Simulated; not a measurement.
Convergence of Ti2AlN with the k-point mesh

Method: DFT PBE, scalar-relativistic, plane waves, PAW.

```cif
data_structure
_symmetry_space_group_name_H-M 'P 1'
_symmetry_Int_Tables_number 1
_cell_length_a 2.9925
_cell_length_b 2.9899
_cell_length_c 13.3325
_cell_angle_alpha 89.465
_cell_angle_beta 88.801
_cell_angle_gamma 119.380
_cell_volume 103.90
loop_
_atom_site_label
_atom_site_type_symbol
_atom_site_fract_x
_atom_site_fract_y
_atom_site_fract_z
_atom_site_occupancy
Ti1 Ti 0.31731 0.63871 0.08517 1
Ti2 Ti 0.68569 0.32469 0.58555 1
Ti3 Ti 0.64080 0.31786 0.90871 1
Ti4 Ti 0.32126 0.63376 0.40305 1
Al1 Al 0.36103 0.67434 0.75260 1
Al2 Al 0.66010 0.31636 0.25585 1
N1 N 0.99203 0.95320 0.00712 1
N2 N 0.93807 0.00685 0.49841 1
```

| Property | Result |
| --- | --- |
| plane-wave cutoff | 420 eV |
| occupation rule | Gaussian smearing, 0.1 eV |
| spin treatment | unpolarised |

The atoms are held and the k-point mesh is swept. Energies are extrapolated to zero smearing and count from the reference run, 12×12×2. The cell was strained and its atoms displaced at random, so that forces don't vanish. The meshes are Γ-centred. Pressure is positive in compression.

Times are rough; the reference took 50 s on 2 threads of Intel(R) Xeon(R) Processor @ 2.50GHz (Skylake/Cascade Lake), on a shared host, peak memory 0.71 GiB.

**Question.** Tried: 1×1×1, 4×4×1, 6×6×1, 6×6×2, 8×8×2, 12×12×2. From which k-point mesh on does the energy per atom stay within 100, 10 and 1 meV of the reference?

**Answer.** 4×4×1 for 100 meV, 4×4×1 for 10 meV, none but the reference for 1 meV. The reference itself isn't shown to be converged. At 4×4×1, where the energy is within 10 meV, force components still miss by up to 0.382 eV/Å, where the largest force is 3.362 eV/Å.

```csv
mesh,ΔE (meV/atom),P (GPa),largest change of a force component (eV/Å),irreducible points,wall time (s)
1×1×1,131,16.56,10.856,1,2.1
4×4×1,9.95,4.30,0.382,10,4.8
6×6×1,-1.09,4.63,0.088,20,7.9
6×6×2,5.25,4.71,0.120,40,13
8×8×2,-1.97,4.57,0.043,68,25
12×12×2,0.00,4.60,0.000,148,50
```